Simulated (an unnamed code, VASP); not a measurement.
# Cross-check of TaMn between VASP and the unnamed code

One calculation is typed for both programs; each brings its own data sets and cutoff. How far apart do they land? The cell is invented: As first built, before any earlier steps moved the atoms (in the runner's words): it takes the VCr structure with all of its atoms replaced by other elements, volume scaled by an estimate. It may not be a known or stable phase. The cell is taken from a series of runs on this material, whose earlier steps may have relaxed, scaled, displaced or heated it; both programs get it as it stands.

Method: plane waves, with VASP 6.6.1 beside it; single point at PBE, in the unnamed code.

## Step 1: The structure

The structure is orthorhombic, space group Cmmm (No. 65). Conventional cell: a = 3.161 Å, b = 4.594 Å, c = 4.006 Å, α = 90.00°, β = 90.00°, γ = 90.00°. Nearest to Ta lie 4 Mn at 2.55 Å and 4 Ta at 2.79 Å. Nearest to Mn lie 4 Ta at 2.55 Å and 4 Mn at 2.79 Å. As first built, before any earlier steps moved the atoms (in the runner's words): sites of the VCr structure (space group 65) filled with other elements, volume scaled by an estimate. Farther neighbours are not listed.

## Step 2: unnamed code: single point, PBE

The unnamed code runs on its default PAW (the set named soft_2) files.

A single point gives forces, pressure and levels at one fixed geometry, so differences don't come from the geometry; what else differs is listed under the comparison.

The input, input.yaml:

```yaml
crystal:
  lattice:
    - [1.5803998169, -2.2971203963, 0.0]
    - [1.5803998169, 2.2971203963, 0.0]
    - [0.0, 0.0, 8.0113817428]
  atoms:
    - { symbol: Ta, position: [0.5, 0.5, 0.25] }
    - { symbol: Ta, position: [0.5, 0.5, 0.75] }
    - { symbol: Mn, position: [0.0, 0.0, 0.0], spin: 4.0 }
    - { symbol: Mn, position: [0.0, 0.0, 0.5], spin: -4.0 }
hamiltonian:
  xc: pbe
  pseudopotentials: { kind: paw }
magnetization:
  spin_polarized: true
kpoints:
  mp_grid: { grid: [7, 7, 2] }
scf:
  occupations: { method: methfessel_paxton, width: 0.1 }
  n_extra_bands: 5
output:
  forces: true
  stress: true
  eigenvalues: true
  write_density: true
  write_potential: true
  elf: true
  volumetric_format: npy
```

Command:

```console
$ dft run input.yaml --threads 2 --pin off --max-ram 4608MiB --backend cpu --events-out ev --progress --plain --runs-dir out
```

Numbers of over 12 decimals in the logs are rounded to 6 here.

The program printed:

```text
scf.n_extra_bands = 5 over 28 filled bands (N_el = 56.0): the run solves 33 bands
Engine: dft, aarch64-unknown-linux-gnu
Pseudopotentials: kind: paw
Pseudopotential: Ta, paw, valence charge 13, recommended cutoff 420 eV (normal), Ta.paw
Pseudopotential: Mn, paw, valence charge 15, recommended cutoff 420 eV (normal), Mn.paw
Functional definition: PBE
  parameter kappa = 0.804
  parameter beta = 0.066725
  exchange = pbe_x(kappa = kappa, mu = beta*pi^2/3)
  correlation = pbe_c(beta = beta)
Crystal: 4 atoms, lattice volume = 58.169 Å³
Basis set: ecut = 420 eV, 1141 PW (Γ), exchange–correlation on 40×40×108 points (8 copies of the dense FFT grid, shifted against one another)
Bands: 33, of which v1, the nominal top of the filled ones, is band 28 counted from 1 (27 counted from 0)
Symmetry: 8 space group operations
Space group: Cmmm (ITA 65), of the structure as read, at distance tolerance 3.9e-5 Å
Magnetic group: BNS 65.488 (UNI 586), of the structure as read, at distance tolerance 3.9e-5 Å
k-points: 32 of 98
Non-local potential: Ta, projectors of the file, l = 0: 3, l = 1: 2, l = 2: 2, l = 3: 1
Non-local potential: Mn, projectors of the file, l = 0: 3, l = 1: 2, l = 2: 3, l = 3: 1
PAW form: soft (Blöchl's): semilocal exchange-correlation on the pseudo side does not see the compensation charge
PAW one-centre angular grid: Ta, 590 points (default); XC on 64 Gauss nodes
PAW one-centre angular grid: Mn, 590 points (default); XC on 64 Gauss nodes
Initial density: superposition of atomic densities (chi_scale 0.1, normalization cell)
Starting moments: Σ|m| = 8 μB on 2 of 4 sites
Starting magnetic order: antiferromagnet; a translation exchanges its spin sublattices: spin-degenerate at every k-point
Initial wavefunctions: pseudopotential atomic-orbital guess
Functional: x = pbe(κ = 0.804, μ = 0.219515), c = pbe(β = 0.066725)
SCF iter   1: F=—  HF=-27664.568168 eV  |F-HF|=—  |Δ(HF+E_count)|=         —  Δρ=1.75e-1 (↑1.75e-1 ↓1.75e-1)  dr2=4.88e0  dr2_m=1.48e1  M=0.000 μB ∫|m|=2.873 μB  β_m=0.30  ethr=3.10e-3  ⟨swp⟩=4.8  Hψ=3479  notcnv=0
Mixer restart at iter 1: flushing history
preconditioner: auto → Kerker (q_TF=auto, 2.711 Å⁻¹)  [metal: Δε(μ)=0.026 eV  Ē_g=3.987 eV  σ=0.100 eV  W_gap=0.15  n_scr=18 (ndim 8)  ℏωp=23.9 eV  f_vac=0.000  D(μ)=4.36/eV (n_scr^D=50)]
spin=Collinear: Kerker preconditioning applied to the charge; magnetization (m = ρ↑ − ρ↓) channel mixes plain (no charge-response kernel on spin).
SCF iter   2: F=—  HF=-27660.903614 eV  |F-HF|=—  |Δ(HF+E_count)|=    3.66e0  Δρ=1.19e-1 (↑1.19e-1 ↓1.19e-1)  dr2=7.83e-1  dr2_m=7.30e0  M=0.000 μB ∫|m|=2.778 μB  β_m=0.55  ethr=3.10e-3  ⟨swp⟩=2.7  Hψ=1958  notcnv=0  defer=9
SCF iter   3: F=—  HF=-27662.539145 eV  |F-HF|=—  |Δ(HF+E_count)|=    1.64e0  Δρ=5.64e-2 (↑5.64e-2 ↓5.64e-2)  dr2=1.33e0  dr2_m=1.21e0  M=0.000 μB ∫|m|=2.249 μB  β_m=0.56  ethr=1.40e-3  ⟨swp⟩=4.0  Hψ=2425  notcnv=0  defer=9
SCF iter   4: F=—  HF=-27661.922414 eV  |F-HF|=—  |Δ(HF+E_count)|=   6.17e-1  Δρ=1.28e-2 (↑1.28e-2 ↓1.28e-2)  dr2=2.68e-1  dr2_m=5.76e-2  M=0.000 μB ∫|m|=1.821 μB  β_m=0.74  ethr=1.40e-3  ⟨swp⟩=2.9  Hψ=2221  notcnv=0  defer=13
SCF iter   5: F=—  HF=-27661.750651 eV  |F-HF|=—  |Δ(HF+E_count)|=   1.72e-1  Δρ=1.06e-2 (↑1.06e-2 ↓1.06e-2)  dr2=2.17e-1  dr2_m=9.15e-3  M=0.000 μB ∫|m|=1.430 μB  β_m=0.85  ethr=4.79e-4  ⟨swp⟩=2.9  Hψ=1656  notcnv=0  defer=13
SCF iter   6: F=—  HF=-27661.860283 eV  |F-HF|=—  |Δ(HF+E_count)|=   1.10e-1  Δρ=7.37e-3 (↑7.37e-3 ↓7.37e-3)  dr2=1.23e-1  dr2_m=2.03e-3  M=0.000 μB ∫|m|=1.417 μB  β_m=0.93  ethr=3.88e-4  ⟨swp⟩=2.1  Hψ=1450  notcnv=0  defer=13
SCF iter   7: F=-27660.058636 eV  HF=-27661.882666 eV  |F-HF|=1.82e0  |Δ(HF+E_count)|=   2.24e-2  Δρ=3.39e-2 (↑3.39e-2 ↓3.39e-2)  dr2=2.20e0  dr2_m=3.76e-3  M=0.000 μB ∫|m|=0.949 μB  β_m=0.93  ethr=2.20e-4  ⟨swp⟩=4.0  Hψ=2703  notcnv=0  defer=13
SCF iter   8: F=-27661.873506 eV  HF=-27661.889992 eV  |F-HF|=1.65e-2  |Δ(HF+E_count)|=   7.33e-3  Δρ=5.11e-3 (↑5.11e-3 ↓5.11e-3)  dr2=2.52e-2  dr2_m=5.77e-3  M=0.000 μB ∫|m|=1.156 μB  β_m=0.96  ethr=2.20e-4  ⟨swp⟩=3.0  Hψ=2466  notcnv=0  defer=12
SCF iter   9: F=-27661.890995 eV  HF=-27661.894077 eV  |F-HF|=3.08e-3  |Δ(HF+E_count)|=   4.09e-3  Δρ=1.49e-3 (↑1.49e-3 ↓1.49e-3)  dr2=3.43e-3  dr2_m=1.64e-4  M=0.000 μB ∫|m|=0.956 μB  β_m=0.93  ethr=4.50e-5  ⟨swp⟩=2.1  Hψ=1584  notcnv=0  defer=12
[...]
Mixer restart at iter 12: flushing history
iteration 12: the input's own smearing fills from here on; a Gaussian of 0.1 eV has filled iterations ahead of it
SCF iter  13: F=—  HF=-27661.885566 eV  |F-HF|=—  |Δ(HF+E_count)|=   5.66e-4  S|Δr|=    0.00e0  Δρ=1.85e-3 (↑1.85e-3 ↓1.85e-3)  dr2=8.80e-3  dr2_m=4.83e-5  M=0.000 μB ∫|m|=0.866 μB  β_m=0.29  ethr=7.97e-10  ⟨swp⟩=4.2  Hψ=3229  notcnv=0  defer=12  recentre
SCF iter  14: F=—  HF=-27661.885014 eV  |F-HF|=—  |Δ(HF+E_count)|=   5.52e-4  S|Δr|=    0.00e0  Δρ=4.74e-4 (↑4.74e-4 ↓4.74e-4)  dr2=5.08e-4  dr2_m=2.54e-5  M=0.000 μB ∫|m|=0.873 μB  β_m=0.11  ethr=7.97e-10  ⟨swp⟩=4.3  Hψ=3219  notcnv=0  defer=12
SCF iter  15: F=—  HF=-27661.884994 eV  |F-HF|=—  |Δ(HF+E_count)|=   2.02e-5  S|Δr|=    0.00e0  Δρ=2.61e-4 (↑2.61e-4 ↓2.61e-4)  dr2=2.88e-5  dr2_m=2.34e-5  M=0.000 μB ∫|m|=0.872 μB  β_m=0.21  ethr=7.97e-10  ⟨swp⟩=3.0  Hψ=2336  notcnv=0  defer=12
SCF iter  16: F=—  HF=-27661.885007 eV  |F-HF|=—  |Δ(HF+E_count)|=   1.36e-5  S|Δr|=    0.00e0  Δρ=1.21e-4 (↑1.21e-4 ↓1.21e-4)  dr2=4.59e-6  dr2_m=6.23e-6  M=0.000 μB ∫|m|=0.870 μB  β_m=0.56  ethr=7.97e-10  ⟨swp⟩=3.0  Hψ=2259  notcnv=0  defer=12
SCF iter  17: F=—  HF=-27661.885014 eV  |F-HF|=—  |Δ(HF+E_count)|=   6.50e-6  S|Δr|=    0.00e0  Δρ=1.44e-5 (↑1.44e-5 ↓1.44e-5)  dr2=4.57e-8  dr2_m=8.43e-8  M=0.000 μB ∫|m|=0.868 μB  β_m=0.78  ethr=1.79e-10  ⟨swp⟩=8.6  Hψ=8284  notcnv=0
SCF iter  18: F=—  HF=-27661.885014 eV  |F-HF|=—  |Δ(HF+E_count)|=   1.00e-7  S|Δr|=    0.00e0  Δρ=8.74e-6 (↑8.74e-6 ↓8.74e-6)  dr2=5.44e-8  dr2_m=2.41e-8  M=0.000 μB ∫|m|=0.868 μB  β_m=0.89  ethr=8.16e-11  ⟨swp⟩=7.4  Hψ=6523  notcnv=0
SCF iter  19: F=—  HF=-27661.885014 eV  |F-HF|=—  |Δ(HF+E_count)|=   2.91e-8  S|Δr|=    0.00e0  Δρ=3.20e-6 (↑3.20e-6 ↓3.20e-6)  dr2=9.17e-9  dr2_m=3.27e-9  M=0.000 μB ∫|m|=0.867 μB  β_m=0.94  ethr=8.16e-11  ⟨swp⟩=7.3  Hψ=6566  notcnv=0
SCF iter  20: F=—  HF=-27661.885014 eV  |F-HF|=—  |Δ(HF+E_count)|=   6.96e-9  S|Δr|=    0.00e0  Δρ=4.58e-6 (↑4.58e-6 ↓4.58e-6)  dr2=4.21e-8  dr2_m=2.54e-9  M=0.000 μB ∫|m|=0.867 μB  β_m=0.97  ethr=1.64e-11  ⟨swp⟩=7.3  Hψ=6156  notcnv=0  recentre
SCF iter  21: F=-27661.885014 eV  HF=-27661.885014 eV  |F-HF|=1.75e-8  |Δ(HF+E_count)|=  2.18e-10  S|Δr|=    0.00e0  Δρ=2.98e-6 (↑2.98e-6 ↓2.98e-6)  dr2=1.84e-8  dr2_m=7.01e-10  M=0.000 μB ∫|m|=0.867 μB  ethr=1.64e-11  ⟨swp⟩=6.8  Hψ=5844  notcnv=0
SCF 1 converged in 21 iterations: F = -27661.885014 eV  dr2 = 1.84e-8
  greatest PAW one-centre occupation: 1.000 electrons in one spin orbital (limit 2), on the Mn atom at site 3 (counted from 0), in its partial waves of l = 0
this state was not tested for a lower state beside it, because cold or Methfessel-Paxton smearing, or corrected tetrahedra, fill the levels in a way that the test cannot read (fill_not_monotonic; see scf.lower_state_search)
SCF converged after 21 iterations
Magnetization: 0.0000 μB (28.0000 up, 28.0000 down)
Absolute magnetization: 0.8689 μB (∫|ρ↑−ρ↓|, with the PAW one-centre terms)
Spin contamination: 0.1877 ħ² per cell (⟨S²⟩ above its minimum at these occupations)
Per-site moments (μB) at R_I (Å): [(-3.8473629635584466e-16, 1.052405), (3.969991114143055e-16, 1.052405), (0.380953, 1.052405), (-0.380953, 1.052405)]
Free energy (F): -27661.885014 eV
Harris-Foulkes:  -27661.885014 eV  (|F-HF|=1.75e-8)
Internal energy: -27661.886506 eV  (E = F + TS)
E sigma→0 (E₀):  -27661.885387 eV
Entropy (-TS):   0.001492 eV (0.373 meV/atom)
Fermi energy:    19.202151 eV
--- Per-component energies (eV) ---
  E_band       = -546.800803
  E_kinetic    = 1349.878701
  E_local      = -4671.315795  (includes V_loc(G=0)·N_el)
  E_nonlocal   = 506.730419
  E_hartree    = 1894.832085
  E_xc         = -667.889752
  E_vxc        = -703.987108  (∫ρ·V_xc dr)
  E_paw        = -19389.552293  (= ΣΔE_a)
  E_vpaw       = -817.762356  (= ΣTr[D̂ρ^β])
  E_aug_tail   = 0.000301  (compensation charges beyond the density's cutoff)
  E_ewald      = -6684.570173
  E_smearing   = 0.001492  (= −TS)
  E_closure    = 0.000000  (closes the sum)
  Σ components = -27661.885014   (vs F -27661.885014, Δ=0.00e0)
--- Forces (eV/Å), atoms counted from 1 ---
  atom   1  Ta     0.00000000     0.00000000    -0.00000000
  atom   2  Ta     0.00000000     0.00000000     0.00000000
  atom   3  Mn     0.00000000     0.00000000     0.00000000
  atom   4  Mn    -0.00000000     0.00000000     0.00000000
  max |Σ_I F_I| component: 6.21e-30 eV/Å
--- Stress (GPa, compression-positive) ---
        1.441425       0.000000       0.000000
        0.000000       0.748450       0.000000
        0.000000       0.000000       3.126609
  P = ⅓ Tr σ = 1.7722 GPa (17.722 kbar)
--- Band table (eV; the first three rows and the last of 64) ---
  k-point 0 ↑: bands = [... 24 lower, 18.3358, 18.3816, 19.0355, 19.1298, 19.1307, 19.4731, 19.6453, 19.7360, ... 1 higher]
  k-point 1 ↑: bands = [... 24 lower, 18.4381, 18.7455, 18.9828, 19.0347, 19.0930, 19.1363, 19.3702, 19.6382, ... 1 higher]
  k-point 2 ↑: bands = [... 24 lower, 18.0000, 18.2816, 18.3556, 19.0570, 19.0761, 19.5456, 19.7109, 20.4274, ... 1 higher]
  k-point 31 ↓: bands = [... 24 lower, 17.9165, 18.0291, 19.7969, 19.8459, 20.0389, 20.1196, 22.0013, 22.0759, ... 1 higher]
```

Wall time 9.6 s (2 threads of Arm Neoverse V2, shared host); peak memory 0.44 GiB.

The column dr2 measures how far the density is from self-consistency, as an energy; F and HF (Harris–Foulkes) agree once it is small.

The run ends at a pressure of 1.77 GPa.

(Part 1 of 2 ends here.)

[Lines on the potential files, build, host, timing and source positions are cut from VASP's logs without a mark.]

[Logs are printed without paths, hosts, clocks, repeated set-up lines and the standing remarks that a program may print on its own settings, such as how far it seeks lower states.]

[Hosts, paths, dates, database ids (printed as entryN), source tags and the programs' standing remarks are cut or masked in the printed files.]
